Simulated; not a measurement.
## NbB2: the effect of Hubbard term

NbB2:

```
Nb B
1.0
     3.08600    0.00000    0.00000
    -1.54300    2.67255    0.00000
     0.00000    0.00000    3.30600
Nb B
1 2
Direct
  0.00000 0.00000 0.00000
  0.66667 0.33333 0.50000
  0.33333 0.66667 0.50000
```

Alike in all runs:

| Item | Value |
| --- | --- |
| Program | unnamed code |
| Task | band structure |
| Functional | PBEsol |
| Potentials or basis | built-in PAW |
| Cutoff | 420 eV (not typed: the program's choice for these potentials) |
| k mesh | 10 × 10 × 8 |
| Occupations | fermi-dirac, width 0.05 eV |
| Spin | no spin polarisation |
| Path | [["G", "M", "K", "G", "A", "L", "H", "A"], ["L", "M"], ["K", "H"]] |
| Points for each segment of the path | 14 |
| Hubbard projectors | ortho-atomic (the default) |
| Double counting | fll (the default) |

```csv
Hubbard term,pressure (GPa)
none,0.5
Nb d U = 1 eV,0.7
Nb d U = 2 eV,1.0
Nb d U = 3 eV,1.4
Nb d U = 4 eV,1.7
Nb d U = 5 eV,2.1
Nb d U = 6 eV,2.4
Nb d U = 8 eV,?
```

Question: What does the run with Hubbard term Nb d U = 8 eV give?

Answer: Pressure 3.5 GPa.

Worked out: A parabola through the other rows of the pressure, of slope 0.424 GPa per eV there, extrapolates to 3.2 GPa, against the run's 3.5.

Caveats: the PAW data sets come from PBE, with cores solved anew for the run's functional, which leaves a small shift of forces and pressure; U without spin polarisation on a metal has little footing (some runs); the U is typed as a test and isn't derived for this compound (some runs).

Wall time of the runs with 3 atoms in the input: PBEsol band structure, 1.1 s; PBEsol+U band structure (7 runs), 1.6 to 1.9 s each. They ran on 2 threads of Intel Xeon 6975P-C (Granite Rapids). Launch command: `dft run input.yaml --threads 2 --pin off --max-ram 5632MiB --backend cpu --events-out ev --progress --plain --runs-dir out`. The times give a sense of scale, and aren't a controlled comparison. The hosts were shared with other jobs. The program was a development build.
